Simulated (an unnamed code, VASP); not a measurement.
**ZrO2: VASP beside the unnamed code**

```
Zr O
1.0
     3.76294    0.08183   -0.02149
     0.08183    3.64975    0.05335
    -0.03093    0.07681    5.15376
Zr O
2 4
Direct
  0.98638 0.01397 0.01124
  0.42076 0.49193 0.49431
  0.01785 0.51801 0.18719
  0.02965 0.49877 0.73134
  0.53199 0.00492 0.29137
  0.51336 0.97240 0.78456
```

Change from the starting cell: all atoms moved at random (sigma 0.1 Å a component), cell strained at random (sigma 0.03).

Alike in both runs: task single point; functional PBE; k mesh 6 × 6 × 6; occupations gaussian, width 0.05 eV; no spin polarisation.

|  | VASP | unnamed code |
| --- | --- | --- |
| version | VASP 6.6.1 | unnamed code |
| potentials or method | VASP PAW PBE potentials, release 64 (Zr_sv, O) | scalar-relativistic, plane waves, PAW |
| plane-wave cutoff (eV) | 520 | 420 |
| valence electrons in the cell | 48 | 48 |

The unnamed code gave:

| Item | Value |
| --- | --- |
| gap on the k mesh at the Fermi level (eV) | 3.01 |
| least direct gap on the mesh (eV) | 3.13 |
| pressure (GPa) | -0.5 |
| largest component of the traceless stress (GPa) | 7.24 |
| rms of the force components (eV/Å) | 1.088 |

Q: Estimate VASP's values.

A: gap on the k mesh at the Fermi level (eV): 3.00; least direct gap on the mesh (eV): 3.12; pressure (GPa): -0.2; largest component of the traceless stress (GPa): 7.23; rms of the force components (eV/Å): 1.101.

Atom by atom the forces differ by 0.028 eV/Å (rms over components).

Caveats: forces of over 1 eV/Å show positions far from the minimum, so gaps and moduli don't describe the material at rest. A k mesh can miss the band edges.

Run times:

|  | VASP | unnamed code |
| --- | --- | --- |
| wall time | not given | 2.7 s |
| run on | 1 core | 2 threads |
| processor | AMD EPYC 7R13 (Zen 3) | AMD EPYC 9R45 (Zen 5) |
| launch command | `mpirun -np 1 vasp_std > vasp.out` | `dft run input.yaml --threads 2 --pin off --max-ram 5120MiB --backend cpu --events-out ev --progress --plain --runs-dir out` |

Each time is that of a single run on a shared host, so it is rough. A time includes anything else that the run computed. The unnamed code was a development build. These times show the scale of the cost.
